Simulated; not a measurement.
A 4-atom cell of Cs3Sb (Fm-3m) from a materials database, relaxed with r2SCAN: the symmetry is Fm-3m (No. 225, cubic); conventional cell a = 9.215 Å, 48.90 Å³ an atom. Cs has 4 Cs at 3.99 Å and 4 Sb at 3.99 Å; Cs has 8 Cs at 3.99 Å; Sb has 8 Cs at 3.99 Å. One-shot G0W0@r2SCAN in a PAW code on a 2×2×2 mesh (contour deformation, no spin-orbit coupling), from an r2SCAN gap of 1.222 eV over the mesh points (the G0W0 gap is indirect on the mesh); the number N of bands summed and the screening cutoff rise together. Spin-unpolarised throughout; all numbers are computed.

```tsv
N	cutoff (eV)	1000/N	G0W0 gap (eV)
338	80	2.959	1.466
756	140	1.323	1.511
```

Problem. Lay a straight line in 1000/N through these rows.

Solution. The slope is -0.0275 eV per unit of 1000/N and the intercept 1.547 eV.

Problem. Predict the gap at N = 1372 (210 eV).

Solution. 1.547 + (-0.0275) × 0.729 = 1.527 eV; the run gives 1.523 eV, -0.004 eV from the line.

Problem. With that run's result added, what limit do the last two rows suggest?

Solution. Their slope is (1.523 − 1.511)/(0.729 − 1.323) = -0.0202, which meets 1/N = 0 at 1.54 eV, against 1.547 eV from the first line. The slope flattens, so the first line overshoots; the k mesh isn't extrapolated.

No spin-orbit coupling is included; it can move band edges with weight on the heavy atoms by tenths of an eV.

Timing: 3 timed runs behind this (inputs of 4 atoms) took 15 s to 3.9 min of wall time each, on 2 threads of Intel Xeon Platinum 8488C (Sapphire Rapids). Launch command: `dft run input.yaml --threads 2 --pin off --max-ram 3686MiB --backend cpu --events-out ev --progress --plain --runs-dir out`. The hosts were shared with other jobs. The program was a development build.
